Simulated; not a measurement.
**MoN: what changed settings do**

The task: vary one input for MoN at random, run each variation, and where one fails, undo its changes one group at a time.

Method: DFT PBE, scalar-relativistic, plane waves, PAW for the reference; the trials change it, as their inputs show.

1 further run of the same task is left out (set aside as unsound or not needed).

### 1 The system as given

It takes space group P-6m2 (No. 187, hexagonal). Conventional cell: a = 2.886 Å, b = 2.886 Å, c = 2.856 Å, α = 90.00°, β = 90.00°, γ = 120.00°. Around Mo (site symmetry -6m2) lie 6 N at 2.19 Å. N (site symmetry -6m2) is surrounded by 6 Mo at 2.19 Å.

As a file:

```xyz
2
Lattice="2.8858 0.0000 0.0000 -1.4429 2.4992 0.0000 0.0000 0.0000 2.8561" Properties=species:S:1:pos:R:3 pbc="T T T"
Mo    0.0000    0.0000    0.0000
N     1.4429    0.8331    1.4280
```

Source of the structure: the Materials Project (structure only). It is taken as it stands there.

### 2 The reference input

The input, input.yaml:

```yaml
crystal:
  lattice:
    - [2.8858438135, 0.0, 0.0]
    - [-1.4429219067, 2.4992140538, 0.0]
    - [0.0, 0.0, 2.85608]
  atoms:
    - { symbol: Mo, position: [0.0, 0.0, 0.0], spin: 1.0 }
    - { symbol: "N", position: [0.66666667, 0.33333333, 0.5] }
basis:
  ecutwfc: 420
kpoints:
  mp_grid: { grid: [6, 6, 6] }
hamiltonian:
  xc: pbe
scf:
  occupations: { method: gaussian, width: 0.1 }
  lower_state_search: "off"
output:
  forces: true
  stress: true
  eigenvalues: true
  populations: true
magnetization:
  spin_polarized: true
```

It was run beforehand and gave: -2670.2931 eV/atom at zero smearing, pressure -3.36 GPa, largest force 0.000 eV/Å, no gap on the mesh, in 18 SCF cycles and 7.4 s.

Settings here are deliberately varied, not converged. Energies are extrapolated to zero smearing. Many trials also carry a cap on SCF cycles, which stays when other changes are undone.

### 3 Trial 1

The input, input.yaml:

```yaml
crystal:
  lattice:
    - [2.8858438135, 0.0, 0.0]
    - [-1.4429219067, 2.4992140538, 0.0]
    - [0.0, 0.0, 2.85608]
  atoms:
    - { symbol: Mo, position: [0.0, 0.0, 0.0] }
    - { symbol: "N", position: [0.6666666667, 0.3333333333, 0.5] }
basis:
  ecutwfc: 420
kpoints:
  mp_grid: { grid: [6, 6, 6] }
hamiltonian:
  xc: pbe
  dispersion: none
scf:
  occupations: { method: gaussian, width: 0.1 }
  lower_state_search: standard
  n_extra_bands: 1
output:
  forces: true
  stress: true
  eigenvalues: true
```

Started as:

```
$ dft run input.yaml --threads 1 --pin off --max-ram 1331MiB --backend cpu --events-out ev --progress --plain --runs-dir out
```

Log (excerpt; [...] marks lines left out):

```text
[...]
SCF converged after 6 iterations
Free energy (F): -5340.590969 eV
[...]
E sigma→0 (E₀):  -5340.586273 eV
Entropy (-TS):   -0.009391 eV (-4.696 meV/atom)
Fermi energy:    20.921919 eV
[...]
--- Forces (eV/Å), atoms counted from 1 ---
  atom   1  Mo     0.00000000     0.00000000     0.00000000
  atom   2  N      0.00000000     0.00000000     0.00000000
[...]
--- Stress (GPa, compression-positive) ---
       -3.847977      -0.000000       0.000000
       -0.000000      -3.847977      -0.000000
        0.000000      -0.000000      -2.389925
  P = ⅓ Tr σ = -3.3620 GPa (-33.620 kbar)
--- Band table (eV; the first three rows and the last of 28) ---
  k-point 0: bands = ["-41.6500", "-15.5880", "-15.2145", "-15.2145", "2.7818", "15.3612", "15.3612", "15.3803", "17.2523", "21.7438", "21.7438"]
[...]
```

Run time: 2.3 s. Hardware: 1 thread of an x86-64 CPU, shared host; peak memory 0.29 GiB.

The run converges in 6 SCF iterations on 28 irreducible k-points: pressure -3.36 GPa, no gap on the mesh.

### 4 Trial 2

The input, input.yaml:

```yaml
crystal:
  lattice:
    - [2.8858438135, 0.0, 0.0]
    - [-1.4429219067, 2.4992140538, 0.0]
    - [0.0, 0.0, 2.85608]
  atoms:
    - { symbol: Mo, position: [0.0, 0.0, 0.0] }
    - { symbol: "N", position: [0.6666666667, 0.3333333333, 0.5] }
basis: {}
kpoints:
  mp_grid: { grid: [3, 3, 2] }
  band_path: { path: [[0, 0, 0], [0.5, 0, 0], [0.5, 0.5, 0.5]], npoints: 4 }
hamiltonian:
  xc: pbe
scf:
  occupations: { method: gaussian, width: 0.1 }
output:
  forces: true
  stress: true
  eigenvalues: true
```

Started as:

```
$ dft run input.yaml --threads 1 --pin off --max-ram 1331MiB --backend cpu --events-out ev --progress --plain --runs-dir out
```

Log (excerpt; [...] marks lines left out):

```text
[...]
NSCF: frozen V_eff on 9 k-points
SCF converged after 6 iterations
Free energy (F): -5340.183465 eV
[...]
E sigma→0 (E₀):  -5340.171353 eV
Entropy (-TS):   -0.024224 eV (-12.112 meV/atom)
Fermi energy:    21.173189 eV
[...]
--- Forces (eV/Å), atoms counted from 1 ---
  atom   1  Mo     0.00000000     0.00000000     0.00000000
  atom   2  N      0.00000000     0.00000000    -0.00000000
[...]
--- Stress (GPa, compression-positive) ---
        9.844219       0.000000       0.000000
        0.000000       9.844219       0.000000
        0.000000       0.000000     -14.106520
  P = ⅓ Tr σ = 1.8606 GPa (18.606 kbar)
--- Band table (eV; the first three rows and the last of 6) ---
  k-point 0: bands = ["-41.6845", "-15.5708", "-15.2759", "-15.2759", "2.8818", "15.3664", "15.4039", "15.4039", "17.3713", "21.7330", "21.7330", "22.6499", "22.6499", "23.6132"]
[...]
```

It took 1.4 s on 1 thread of an x86-64 CPU, shared host; peak memory 0.28 GiB.

The run converges in 6 SCF iterations on 6 irreducible k-points: energy 207 meV per atom above the reference, pressure 1.86 GPa, no gap on the mesh.

### 5 Trial 3

The input, input.yaml:

```yaml
crystal:
  lattice:
    - [2.8858438135, 0.0, 0.0]
    - [-1.4429219067, 2.4992140538, 0.0]
    - [0.0, 0.0, 2.85608]
  atoms:
    - { symbol: Mo, position: [0.0, 0.0, 0.0] }
    - { symbol: "N", position: [0.6666666667, 0.3333333333, 0.5] }
basis:
  ecutwfc: 160
kpoints:
  mp_grid: { grid: [6, 7, 1], shift: [0.5, 0.5, 0.5] }
hamiltonian:
  xc: pbe
scf:
  occupations: { method: gaussian, width: 0.1 }
output:
  forces: true
  stress: true
  eigenvalues: true
```

Started as:

```
$ dft run input.yaml --threads 1 --pin off --max-ram 1331MiB --backend cpu --events-out ev --progress --plain --runs-dir out
```

Log (excerpt; [...] marks lines left out):

```text
Warning: basis.ecutwfc = 160 eV is below the records' recommended 420 eV, and the density's cutoff is lower with it unless basis.ecutrho_ratio is high enough to keep the records' density cutoff: compare with a run at a higher cutoff
Warning: crystal.symmetry: narrowed to the stabiliser of the k-point mesh — unitary ops 12 → 2; excluded 10 operations that carry a point of the 6×7×1 mesh (shift [0.5, 0.5, 0.5]) off the mesh (the run samples exactly the mesh kpoints.mp_grid names, as under crystal.symmetry.detect: [...]
Warning: RAYON_NUM_THREADS=1 ignored (pool sized by the plan → 1); use --threads N
[...]
Pseudopotentials: kind: paw
Pseudopotential: Mo, paw, valence charge 14, recommended cutoff 420 eV (normal), Mo.paw
Pseudopotential: N, paw, valence charge 5, recommended cutoff 420 eV (normal), N.paw
Functional definition: PBE
[...]
Crystal: 2 atoms, lattice volume = 20.599 Å³
Basis set: ecut = 160 eV, 83 PW (Γ), exchange–correlation on 24×24×24 points (8 copies of the dense FFT grid, shifted against one another)
Bands: 14, of which v1, the nominal top of the filled ones, is band 10 counted from 1 (9 counted from 0)
Symmetry: 2 space group operations
k-points: 21 of 42 (time reversal used)
[...]
SCF iter   1: F=—  HF=-5323.836631 eV  |F-HF|=—  |Δ(HF+E_count)|=         —  Δρ=1.97e-1  dr2=5.02e0  ethr=1.77e-3  ⟨swp⟩=4.7  Hψ=1407  notcnv=0
[...]
SCF iter   8: F=-5321.579431 eV  HF=-5321.579431 eV  |F-HF|=1.76e-9  |Δ(HF+E_count)|=   1.52e-8  Δρ=4.81e-6  dr2=2.97e-9  ethr=5.26e-10  ⟨swp⟩=6.0  Hψ=1075  notcnv=0
[...]
SCF converged after 8 iterations
Free energy (F): -5321.579431 eV
[...]
E sigma→0 (E₀):  -5321.577354 eV
Entropy (-TS):   -0.004154 eV (-2.077 meV/atom)
Fermi energy:    22.352232 eV
[...]
--- Forces (eV/Å), atoms counted from 1 ---
  atom   1  Mo     0.26142687    -0.01874788     0.00000000
  atom   2  N     -0.26150327     0.01869200    -0.00000000
[...]
--- Stress (GPa, compression-positive) ---
       16.306778      -1.295436      -0.000000
       -1.295436      21.180885      -0.000000
       -0.000000      -0.000000     -22.539112
  P = ⅓ Tr σ = 4.9829 GPa (49.829 kbar)
--- Band table (eV; the first three rows and the last of 21) ---
  k-point 0: bands = ["-44.0531", "-18.1848", "-15.8680", "-15.2885", "3.4398", "12.7653", "15.7719", "16.1152", "19.6456", "20.6661", "22.0548", "22.7041", "23.9910", "30.1050"]
[...]
```

It took 1.1 s on 1 thread of an x86-64 CPU, shared host; peak memory 0.26 GiB.

The run converges in 8 SCF iterations on 21 irreducible k-points: energy 9.50 eV per atom above the reference, pressure 4.98 GPa, largest force 0.262 eV/Å, no gap on the mesh. It warns that the cutoff lies under the recommended one; that the mesh lowers the symmetry.

### 6 Trial 4

The input, input.yaml:

```yaml
crystal:
  lattice:
    - [2.8858438135, 0.0, 0.0]
    - [-1.4429219067, 2.4992140538, 0.0]
    - [0.0, 0.0, 2.85608]
  atoms:
    - { symbol: Mo, position: [0.0, 0.0, 0.0] }
    - { symbol: "N", position: [0.6666666667, 0.3333333333, 0.5] }
basis:
  ecutwfc: 420
kpoints:
  mp_grid: { grid: [6, 6, 6] }
hamiltonian:
  xc: pbe
  dispersion: d3bj
scf:
  occupations: { method: gaussian, width: 0.1 }
output:
  forces: true
  stress: true
  eigenvalues: true
```

Started as:

```
$ dft run input.yaml --threads 1 --pin off --max-ram 1331MiB --backend cpu --events-out ev --progress --plain --runs-dir out
```

Log (excerpt; [...] marks lines left out):

```text
Warning: RAYON_NUM_THREADS=1 ignored (pool sized by the plan → 1); use --threads N
[...]
Pseudopotentials: kind: paw
Pseudopotential: Mo, paw, valence charge 14, recommended cutoff 420 eV (normal), Mo.paw
Pseudopotential: N, paw, valence charge 5, recommended cutoff 420 eV (normal), N.paw
Functional definition: PBE
[...]
Crystal: 2 atoms, lattice volume = 20.599 Å³
Basis set: ecut = 420 eV, 405 PW (Γ), exchange–correlation on 40×40×40 points (8 copies of the dense FFT grid, shifted against one another)
Bands: 14, of which v1, the nominal top of the filled ones, is band 10 counted from 1 (9 counted from 0)
Symmetry: 12 space group operations
Space group: P-6m2 (ITA 187), of the structure as read, at distance tolerance 2.7e-5 Å
k-points: 28 of 216 (time reversal used)
[...]
SCF iter   1: F=—  HF=-5341.520424 eV  |F-HF|=—  |Δ(HF+E_count)|=         —  Δρ=1.54e-2  dr2=5.01e-2  ethr=1.77e-3  ⟨swp⟩=5.0  Hψ=2028  notcnv=0
[...]
SCF iter   6: F=-5341.512868 eV  HF=-5341.512868 eV  |F-HF|=3.23e-9  |Δ(HF+E_count)|=   1.15e-9  Δρ=5.83e-6  dr2=1.74e-9  ethr=5.26e-10  ⟨swp⟩=6.2  Hψ=1694  notcnv=0
[...]
SCF converged after 6 iterations
Free energy (F): -5341.512868 eV
[...]
E sigma→0 (E₀):  -5341.508172 eV
Entropy (-TS):   -0.009392 eV (-4.696 meV/atom)
Fermi energy:    20.921939 eV
[...]
--- Forces (eV/Å), atoms counted from 1 ---
  atom   1  Mo     0.00000000     0.00000000     0.00000000
  atom   2  N      0.00000000     0.00000000     0.00000000
[...]
--- Stress (GPa, compression-positive) ---
      -11.231576       0.000000       0.000000
        0.000000     -11.231576      -0.000000
        0.000000      -0.000000      -9.543458
  P = ⅓ Tr σ = -10.6689 GPa (-106.689 kbar)
--- Band table (eV; the first three rows and the last of 28) ---
  k-point 0: bands = ["-41.6499", "-15.5880", "-15.2144", "-15.2144", "2.7818", "15.3612", "15.3612", "15.3804", "17.2524", "21.7438", "21.7438", "22.6126", "22.6126", "23.5859"]
[...]
```

Wall time 1.9 s (1 thread of an x86-64 CPU, shared host); peak memory 0.29 GiB.

The run converges in 6 SCF iterations on 28 irreducible k-points: pressure -10.67 GPa, no gap on the mesh.

(Part 1 of 2 ends here.)
